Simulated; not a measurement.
# CrAgO2: which magnetic order is lowest?

```yaml
crystal:
  lattice:
    - [1.49250, 0.86170, 6.17000]
    - [-1.49250, 0.86170, 6.17000]
    - [0.00000, -3.44678, 12.34000]
  atoms:
    - { symbol: Cr, position: [0.50000, 0.50000, 0.25000] }
    - { symbol: Ag, position: [0.00000, 0.00000, 0.00000] }
    - { symbol: O, position: [0.11190, 0.11190, 0.05595] }
    - { symbol: O, position: [0.88810, 0.88810, 0.44405] }
    - { symbol: Cr, position: [0.50000, 0.50000, 0.75000] }
    - { symbol: Ag, position: [0.00000, 0.00000, 0.50000] }
    - { symbol: O, position: [0.11190, 0.11190, 0.55595] }
    - { symbol: O, position: [0.88810, 0.88810, 0.94405] }
```

Method: PBE with U_eff = 3.5 eV on Cr d (all-electron-ortho-atomic projectors), PAW datasets, plane waves to 420 eV, 8×8×4 Γ-centred mesh, fermi-dirac occupations of width 0.050 eV. The atoms are fixed and numbered as listed; spin is collinear, without spin-orbit coupling.

The cycle has several fixed points for this cell. Moments (μB):

| state | Cr1 | Cr5 | other atoms together | size of the net moment a cell |
| --- | --- | --- | --- | --- |
| A | 2.46 | -2.46 | 0.00 | 0.00 |
| B | 2.49 | 2.49 | -0.13 | 6.00 |
| C | 0.00 | 0.00 | 0.00 | 0.00 |

Site moments are taken in small spheres that don't touch (radius about 0.4 of the atom's shortest bond), so those of the magnetic atoms read low, and they needn't add up to the net moment. State C was run without spin polarisation.

Q: What is the order in energy at zero smearing?

A: State B (parallel moments) comes first by a margin too small to trust; A (antiparallel, compensated) is level with it, C (without moments) lies 770 meV above it, all counted an atom of the cell. The two lowest differ by only 0.4 meV for each atom with a column above, which mesh or functional could overturn.

Q: What does magnetism gain here?

A: 770 meV an atom of the cell, or 3082 meV for each Cr atom, against state C, which has none. A run without spin would miss this and give wrong energies and forces. That state isn't the paramagnet, which keeps its moments, so this is no ordering energy, and a U raises it further by its penalty on part-filled orbitals.

The cell is that of a Crystallography Open Database entry, unchanged but doubled along one cell vector so that moments can oppose.

Caveats: only orders that fit this cell and collinear spins were tried, so the true order may need a larger cell or canted moments; atoms and cell are not relaxed, and each state would relax in its own way; the U is a value in common use, not computed for this crystal; the k mesh is coarse, so differences of a few meV are uncertain where a state is a metal; at this level the entry's cell stands at +7 GPa (positive in compression); one start a pattern, so a lower state of the same pattern may exist; the nearest magnetic atoms form triangles, which frustrates antiparallel coupling, so the true order may be non-collinear or need another cell.
